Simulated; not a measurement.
How far is PAW off for AlAgS2?

```
CELL_PARAMETERS angstrom
3.50000 0.00000 0.00000
-1.75000 3.03109 0.00000
0.00000 0.00000 6.84000
ATOMIC_POSITIONS crystal
Al 0.00000 0.00000 0.00000
Ag 0.33333 0.66667 0.54500
S 0.33333 0.66667 0.18600
S 0.66667 0.33333 0.81400
```

Atoms are numbered in the order listed.

The geometry is COD entry 7209296, unchecked; take it as a test cell.

Methods: DFT, PBE, PAW with the program's default frozen-core files, scalar-relativistic; DFT, PBE, all-electron PAW with datasets made for the crystal, scalar-relativistic; DFT, PBE, all-electron LAPW, scalar-relativistic.

For PAW: a Γ-centred 8×8×4 k mesh, Fermi–Dirac smearing of 0.03 eV, cutoff 420 eV, no spin polarisation. The crystal-made all-electron datasets (AE datasets) take a cutoff of 280 eV at this cell. LAPW targets a basis error of 1 meV/atom. The runs share mesh, smearing and spin set-up. Plane-wave (PAW) pressures include the program's estimate of the Pulay term.

Stress and pressure are positive in compression.

Levels count from the top of the valence band.

| quantity | PAW | AE datasets | LAPW |
| --- | --- | --- | --- |
| pressure (GPa) | 3.36 | 3.38 | 3.38 |
| stress xx (GPa) | 3.31 | 3.32 | 3.32 |
| stress zz (GPa) | 3.47 | 3.50 | 3.51 |
| force on Al1, z (eV/Å) | 0.956 | 0.952 | 0.952 |
| force on Ag2, z (eV/Å) | -0.238 | -0.234 | -0.234 |
| force on S3, z (eV/Å) | 0.334 | 0.334 | 0.334 |
| force on S4, z (eV/Å) | -1.052 | -1.052 | -1.052 |
| band gap (eV) | 1.797 | 1.799 | 1.799 |
| highest filled level at H (eV) | -0.207 | -0.206 | -0.206 |
| lowest empty level at H (eV) | 3.745 | 3.748 | 3.748 |
| highest filled level at L (eV) | -0.771 | -0.770 | -0.770 |
| lowest empty level at L (eV) | 2.242 | 2.246 | 2.246 |
| highest filled level at Γ (eV) | -0.085 | -0.087 | -0.087 |
| lowest empty level at Γ (eV) | 1.797 | 1.799 | 1.799 |

Timing: 3 timed runs behind this (inputs of 4 atoms) took 56 to 75 s of wall time each, on one thread (processor not recorded). The program was a development build.
